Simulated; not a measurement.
Crystal: YbSn3.

```xyz
4
Lattice="4.8610 0.0000 0.0000 0.0000 4.8610 0.0000 0.0000 0.0000 4.8610" Properties=species:S:1:pos:R:3 pbc="T T T"
Yb    0.0000    0.0000    0.0000
Sn    2.4305    2.4305    0.0000
Sn    2.4305    0.0000    2.4305
Sn    0.0000    2.4305    2.4305
```

Base run:

- Program: an electronic-structure code
- Functional: PBEsol
- Potentials or basis: all-electron LAPW, scalar-relativistic
- Cutoff: 191 eV
- Density cutoff: 763 eV
- Basis error allowed: 0.001 eV/atom
- k mesh: 6 × 6 × 6
- Occupations: fermi-dirac, width 0.05 eV
- Spin: collinear spin, ferromagnetic start
- Starting moments: [1.0, 0.0, 0.0, 0.0] μB

Its results: pressure -5.8 GPa; net moment 0.00 μB per cell.

**Question.** The run is repeated on the same cell with these changes: functional from PBEsol to r2SCAN; basis error allowed from 0.001 eV/atom to 0.002 eV/atom. What comes out?

**Answer.** Pressure -4.8 GPa; net moment 0.00 μB per cell.

Caveats: an open f shell can end in a state above the lowest.

Not every run made on this cell is shown here.

Wall-clock times with 4 atoms in the input: PBEsol single point, 37 s on 4 threads of Arm Neoverse V2; r2SCAN band structure, 89 s on 4 threads of Arm Neoverse V1. This isn't a like-for-like benchmark. The hosts were shared, and the program was a development build.
